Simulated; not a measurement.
Bulk crystal (Te₂Pt) after relaxation:

```cif
data_structure
_symmetry_space_group_name_H-M 'P-3m1'
_symmetry_Int_Tables_number 164
_cell_length_a 4.0446
_cell_length_b 4.0446
_cell_length_c 5.1374
_cell_angle_alpha 90.000
_cell_angle_beta 90.000
_cell_angle_gamma 120.000
_cell_volume 72.78
loop_
_atom_site_label
_atom_site_type_symbol
_atom_site_symmetry_multiplicity
_atom_site_Wyckoff_symbol
_atom_site_fract_x
_atom_site_fract_y
_atom_site_fract_z
_atom_site_occupancy
Te1 Te 2 d 0.33333 0.66667 0.26203 1
Pt1 Pt 1 a 0.00000 0.00000 0.00000 1
```

Miller indices refer to the conventional cell of P-3m1 (No. 164), a = 4.045 Å, b = 4.045 Å, c = 5.137 Å, α = 90.00°, β = 90.00°, γ = 120.00°.

Consider the (011) slab of 4 planes, 9.1 Å thick with 15 Å of vacuum as cut; outer planes Te2Pt (top) and Te2Pt (bottom), all atoms relaxed.

Theory: DFT PBEsol, scalar-relativistic, plane waves, PAW. Settings: cutoff 420 eV, Γ-centred mesh 9×6×1 on the computed 12-atom cell, Gaussian smearing of 0.10 eV; no spin polarisation. A dipole correction removes the field between periodic images along c.

**Question.** Estimate the surface energy (mean of both faces).

**Answer.** 0.57 J/m².

**Question.** Give the work function.

**Answer.** 5.11 eV.

**Question.** The top two planes lie 2.894 Å apart in the bulk. How does relaxation change this?

**Answer.** The spacing becomes 2.894 Å (0.0 %), and the top plane rumples by 0.455 Å.

Spin-orbit coupling is left out, which matters for the bands of heavy elements.

Wall time of the runs, where recorded: PBEsol cell relaxation (3 atoms), 38 s on one thread of AMD EPYC 9R14 (Zen 4); PBEsol single point (2 runs, 3 to 12 atoms), 32 s to 3.5 min each on one thread (processor not recorded); PBEsol relaxation (12 atoms), 19 min on one thread (processor not recorded). This isn't a like-for-like benchmark. Some hosts were shared, and the program was a development build.
